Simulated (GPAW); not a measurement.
Runs of GPAW 26.7.0 on AlN. It takes space group P6_3mc (No. 186, hexagonal). Conventional cell: a = 3.113 Å, b = 3.113 Å, c = 4.981 Å, α = 90.00°, β = 90.00°, γ = 120.00°. Al (site symmetry 3m) is surrounded by 4 N at 1.89 Å. Around N (site symmetry 3m) lie 4 Al at 1.89 Å. 

| task | level | potentials or basis | cell | k mesh | cutoff (eV) | band path | band points | optimizer | fmax | max steps | grid spacing | gap on the mesh (eV) | pressure (GPa) | V0 of scaled cells (Å³/atom) | relaxed volume (Å³/atom) | B0 (GPa) | largest force (eV/Å) |
| --- | --- | --- | --- | --- | --- | --- | --- | --- | --- | --- | --- | --- | --- | --- | --- | --- | --- |
| band structure | PBEint | PAW data sets generated in the run's folder for this functional, pw | as given | 7 × 7 × 4 | 800 | GMKGALHA,LM,KH | 80 | - | - | - | - | 4.13 | 3.1 | - | - | - | 0.14 |
| relaxation of cell and atoms | PBEsol+D3(BJ)+ATM | PAW data sets generated in the run's folder for this functional, pw | relaxed | 7 × 7 × 4 | 800 | - | - | BFGS | 0.02 eV/Å | 60 | - | (b) | 0.0 | - | 10.35 | - | 0.01 |
| band structure | PBEsol | PAW data sets generated in the run's folder for this functional, pw | as given | 7 × 7 × 4 | 800 | GMKGALHA,LM,KH | 100 | - | - | - | - | 4.16 | 1.1 | - | - | - | 0.13 |
| equation of state | LDA | the program's PAW data sets (release 1.2.1) made for this functional, pw | as given | 8 × 8 × 5 | 800 | - | - | - | - | - | - | - | - | 10.29 | - | (d) | - |
| band structure | BEEF-vdW | GPAW PAW data sets (gpaw-data 1.2.1), pw | as given | 7 × 7 × 4 | 800 | GMKGALHA,LM,KH | 80 | - | - | - | - | 4.42 | - | - | - | - | 0.13 |
| band structure | PW91 | PAW data sets generated in the run's folder for this functional, pw | as given | 7 × 7 × 4 | 800 | GMKGALHA,LM,KH | 80 | - | - | - | - | 4.27 | 3.8 | - | - | - | 0.13 |
| equation of state | PBE | GPAW PAW data sets (gpaw-data 1.2.1), fd | as given | 7 × 7 × 4 | - | - | - | - | - | - | 0.16 Å | - | - | 10.73 | - | 193 | - |
| band structure | r2SCAN | GPAW PAW data sets (gpaw-data 1.2.1), pw | as given | 8 × 8 × 5 | 800 | GMKGALHA,LM,KH | 80 | - | - | - | - | 4.95 | -0.3 | - | - | - | 0.13 |
| relaxation of cell and atoms | rSCAN+D4 | GPAW PAW data sets (gpaw-data 1.2.1), pw | relaxed | 7 × 7 × 4 | 800 | - | - | BFGS | 0.05 eV/Å | 40 | - | (c) | 0.0 | - | 10.28 | - | 0.01 |
| band structure | LDA | the program's PAW data sets (release 1.2.1) made for this functional, pw | as given | 7 × 7 × 4 | 800 | GMKGALHA,LM,KH | 100 | - | - | - | - | 4.28 | -3.9 | - | - | - | 0.12 |
| relaxation of cell and atoms | OLYP+D3 | PAW data sets generated in the run's folder for this functional, pw | relaxed | 7 × 7 × 4 | 800 | - | - | BFGS | 0.02 eV/Å | 60 | - | (a) | 0.0 | - | 10.24 | - | - |
| relaxation of cell and atoms | PBE+D3 | GPAW PAW data sets (gpaw-data 1.2.1), pw | relaxed | 7 × 7 × 4 | 800 | - | - | BFGS | 0.02 eV/Å | 40 | - | 4.13 | 0.0 | - | 10.55 | - | 0.01 |

Alike in all rows: no spin polarisation; smearing fermi-dirac 0.05 eV.

Question: Estimate the missing entries.

Answer: (a) 4.50; (b) 4.21; (c) 5.06; (d) 213.

Caveats: the real-space grid changes only in steps as the cell moves (some runs); an odd mesh through Γ misses points on the zone boundary, where band edges often lie (some runs); the PAW data sets were made with another functional, which shifts forces and pressure a little (some runs); the cell was scaled at fixed shape and fractional positions, which overstates the stiffness of a crystal with free parameters, most of all of layers and chains (some runs); the real-space grid adds noise to forces (some runs).

Not every run made on this cell is shown here.

Run times: 12 timed runs behind this (inputs of 4 atoms) took 29 s to 12 min of wall time each (median 76 s), on one thread of various AMD EPYC, Arm Neoverse and Intel Xeon processors. Among them: PW91 band structure, 29 s; PBEint band structure, 56 s; LDA band structure, 74 s; OLYP+D3 cell relaxation, 82 s; PBE equation of state, 4.2 min; rSCAN+D4 cell relaxation, 12 min. Each time covers all that its run computed. The hosts were shared with other jobs.
